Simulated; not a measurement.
## Calculated with an electronic-structure code: PIr$_{2}$, settings compared

The command:

```bash
dft run input.yaml --threads 1 --pin off --max-ram 2560MiB --backend cpu --events-out ev --progress --plain --runs-dir out
```

input.yaml:

```yaml
crystal:
  lattice:
    - [0.0, 2.8075252, 2.8075252]
    - [2.8075252, 0.0, 2.8075252]
    - [2.8075252, 2.8075252, 0.0]
  atoms:
    - { symbol: Ir, position: [0.25, 0.25, 0.25] }
    - { symbol: Ir, position: [0.75, 0.75, 0.75] }
    - { symbol: P, position: [0.0, 0.0, 0.0] }
  symmetry: { tolerance: 0.0003 }
kpoints:
  mp_grid: { grid: [6, 6, 6], shift: [0, 0, 0] }
magnetization:
  spin_polarized: false
scf:
  occupations: { method: fermi_dirac, width: 0.1089 }
hamiltonian:
  pseudopotentials: { kind: paw }
  xc: pbe
basis:
  ecutwfc: 420
output:
  forces: true
  stress: true
  eigenvalues: true
relax:
  max_steps: 40
  cell: {}
```

Origin of the cell: a database entry, scaled a little.

Output of this run (shortened):

```
Pseudopotentials: kind: paw
Pseudopotential: Ir, paw, valence charge 17, recommended cutoff 420 eV (normal), Ir.paw
Pseudopotential: P, paw, valence charge 5, recommended cutoff 420 eV (normal), P.paw
Functional definition: PBE
  exchange = pbe_x(kappa = kappa, mu = beta*pi^2/3)
  correlation = pbe_c(beta = beta)
Crystal: 3 atoms, lattice volume = 44.259 Å³
Basis set: ecut = 420 eV, 893 PW (Γ), exchange–correlation on 54×54×54 points (8 copies of the dense FFT grid, shifted against one another)
Bands: 24, of which v1, the nominal top of the filled ones, is band 20 counted from 1 (19 counted from 0)
Symmetry: 48 space group operations
Space group: Fm-3m (ITA 225), of the structure as read, at distance tolerance 1.1e-3 Å
k-points: 16 of 216
[… 4 lines left out …]
Initial density: superposition of atomic densities (neutral atoms: chi_scale 0, normalization atom), corrected by the library's trained network
Functional: x = pbe(κ = 0.804, μ = 0.219515), c = pbe(β = 0.066725)
SCF iter   1: F=—  HF=-24627.492352 eV  Δρ=3.90e-3  dr2=2.63e-3
SCF iter   2: F=—  HF=-24627.493379 eV  Δρ=2.05e-3  dr2=5.30e-4
SCF iter   3: F=—  HF=-24627.493782 eV  Δρ=3.48e-4  dr2=3.43e-5
SCF iter   4: F=—  HF=-24627.493787 eV  Δρ=7.27e-5  dr2=2.59e-6
SCF iter   5: F=—  HF=-24627.493787 eV  Δρ=1.64e-5  dr2=1.32e-7
SCF iter   6: F=-24627.493787 eV  HF=-24627.493787 eV  Δρ=5.38e-6  dr2=1.84e-8
relax step   1: F+E_penalty+E_count = -24627.493787 eV  Δ(F+E_penalty+E_count) = +0.000e0 eV  max|allowed force component| = 2.544e-17 eV/Å  Δτ_max = 0.0000 Å  P = -3.841 GPa  Ω = 44.259 Å³ […]
relax step   2: F+E_penalty+E_count = -24627.500621 eV  Δ(F+E_penalty+E_count) = -6.834e-3 eV  max|allowed force component| = 1.357e-16 eV/Å  Δτ_max = 0.0000 Å  P = +1.616 GPa  Ω = 43.371 Å³ […]
relax step   3: F+E_penalty+E_count = -24627.501777 eV  Δ(F+E_penalty+E_count) = -1.156e-3 eV  max|allowed force component| = 9.714e-17 eV/Å  Δτ_max = 0.0000 Å  P = -0.047 GPa  Ω = 43.630 Å³ […]
relax step   4: F+E_penalty+E_count = -24627.501558 eV  Δ(F+E_penalty+E_count) = +2.190e-4 eV  max|allowed force component| = 6.708e-17 eV/Å  Δτ_max = 0.0000 Å  P = -0.042 GPa  Ω = 43.630 Å³  stress off target by 4.24e-2 GPa […]
SCF 4 converged in 8 iterations: F = -24627.501558 eV  dr2 = 2.16e-16
basis re-selected at this cell: Δ(F+E_penalty+E_count) = +2.190e-4 eV, ΔP = +0.005 GPa vs the last step (what re-selecting the basis moved, of the pressure what is left beyond the Pulay corre […]
SCF converged after 8 iterations
Free energy (F): -24627.501558 eV
Harris-Foulkes:  -24627.501558 eV  (|F-HF|=7.28e-12)
Internal energy: -24627.456460 eV  (E = F + TS)
E sigma→0 (E₀):  -24627.479009 eV
Entropy (-TS):   -0.045098 eV (-15.033 meV/atom)
Fermi energy:    20.148603 eV
--- Per-component energies (eV) ---
  E_band       = -282.327602
  E_kinetic    = 1327.733223
  E_local      = -2930.725381  (includes V_loc(G=0)·N_el)
  E_nonlocal   = 176.993325
  E_hartree    = 1140.785989
  E_xc         = -600.639596
  E_vxc        = -665.300421  (∫ρ·V_xc dr)
  E_paw        = -19016.908302  (= ΣΔE_a)
  E_vpaw       = -472.600462  (= ΣTr[D̂ρ^β])
  E_aug_tail   = 0.000135  (compensation charges beyond the density's cutoff)
  E_ewald      = -4724.695855
  E_smearing   = -0.045098  (= −TS)
  Σ components = -24627.501558   (vs F -24627.501558, Δ=0.00e0)
--- Forces (eV/Å), atoms counted from 1 ---
  atom   1  Ir     0.000000    -0.000000    -0.000000
  atom   2  Ir    -0.000000     0.000000     0.000000
  atom   3  P     -0.000000    -0.000000     0.000000
  max |Σ_I F_I| component: 5.09e-17 eV/Å
--- Stress (GPa, compression-positive) ---
       -0.042374       0.000000       0.000000
        0.000000      -0.042374       0.000000
        0.000000       0.000000      -0.042374
  P = ⅓ Tr σ = -0.0424 GPa (-0.424 kbar)
--- Relaxed structure (3 steps of the walk, 3 accepted, 1 SCFs on fresh bases) ---
  F+E_penalty+E_count = -24627.501558 eV   max|allowed force component| = 6.708e-17 eV/Å   (the final SCF, on the basis selected at the relaxed cell)
  cell:  # Å, volume = 43.6301 Å³
    - [0.0, 2.794165, 2.794165]
    - [2.794165, 0.0, 2.794165]
    - [2.794165, 2.794165, 0.0]
  atoms:
    - { symbol: Ir, position: [0.25, 0.25, 0.25] }
    - { symbol: Ir, position: [0.75, 0.75, 0.75] }
    - { symbol: P, position: [0.0, 0.0, 0.0] }
```

The same input was run again with these changes:

1. `kpoints.mp_grid.grid` [6, 6, 6] → [2, 2, 2]
2. `basis.ecutwfc` 420 → "40.4 Ry"; `relax.f_tol` default → 0.05; `relax.max_displacement` default → 0.05
3. `scf.occupations.method` fermi_dirac → gaussian; `scf.occupations.width` 0.1089 → 0.005; `basis.ecutwfc` 420 → "600 eV"
4. `crystal.lattice` scaled; `scf.max_iter` default → 80

```
 run        end  SCF iterations  volume (Å³/atom)  max force component (eV/Å)  moment (μB)  ΔE(σ→0) (meV/atom)
base  converged              26             14.54                       0.000            –                   0
   1  converged              30             14.03                       0.000            –             -425.22
   2  converged              26             14.54                       0.000            –               -2.02
   3  converged              26             14.54                       0.000            –               -0.08
   4  converged              90             14.54                       0.000            –                   –
```

Energies are compared only where functional, datasets, charge and starting cell are the same.

Run 1 relaxed to another structure than the base run, so its differences aren't those of the setting alone.

Not properties of the system: run 1 (too coarse or loose: `kpoints.mp_grid.grid` = [2, 2, 2]).

Caveats of the base run: no moments, though an odd count or open d shells may carry them; no spin-orbit coupling, though heavy elements are present; the k mesh is coarse if the cell is a metal; the relaxation held the start's symmetry, so the end may be a saddle point.

The base run took 2.8 s of wall time on 1 CPU thread(s) of a shared host, from the program's own first density.
